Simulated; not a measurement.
**ZnCdSe2: the effect of functional**

ZnCdSe2:

```
Cd Se Zn
1.0
     4.15045    0.00000    0.00000
     0.00000    4.15045    0.00000
     0.00000    0.00000    5.96197
Cd Se Zn
1 2 1
Direct
  0.00000 0.00000 0.00000
  0.50000 0.00000 0.27392
  0.00000 0.50000 0.72608
  0.50000 0.50000 0.50000
```

The cell comes from a database or a generator and needn't be the stable form of this composition.

Alike in all runs:

| Item | Value |
| --- | --- |
| Program | unnamed code |
| Task | band structure |
| Potentials or basis | built-in PAW |
| k mesh | 5 × 5 × 4 |
| Occupations | fermi-dirac, width 0.05 eV |
| Spin | no spin polarisation |

```csv
functional,cutoff,gap on the mesh (eV),pressure (GPa),largest force (eV/Å)
LDA,420 eV (not typed: the program's choice for these potentials),0.52,-3.3,0.06
PBE,420 eV (not typed: the program's choice for these potentials),0.78,1.7,0.03
PBEsol,420 eV (not typed: the program's choice for these potentials),0.66,-1.3,0.05
RPBE,420 eV (not typed: the program's choice for these potentials),?,?,?
revPBE,420 eV (not typed: the program's choice for these potentials),0.91,3.2,0.03
BLYP,420 eV (not typed: the program's choice for these potentials),0.72,4.8,0.04
r2SCAN,500 eV (not typed: the program's choice for these potentials),1.30,-0.1,0.01
```

What does the run with functional RPBE give?

gap on the mesh 0.95 eV; pressure 3.8 GPa; largest force 0.03 eV/Å.

Caveats: the PAW data sets come from PBE, with cores solved anew for the run's functional, which leaves a small shift of forces and pressure (some runs).

Wall-clock times with 4 atoms in the input: LDA band structure, 16 s; PBEsol band structure, 16 s; BLYP band structure, 17 s; revPBE band structure, 23 s; RPBE band structure, 23 s; PBE band structure, 29 s; r2SCAN band structure, 31 s. They ran on 2 threads of Intel Xeon Platinum 8259CL (Skylake/Cascade Lake). The times give a sense of scale, and aren't a controlled comparison. The hosts were shared, so the times are rough. The program was a development build.
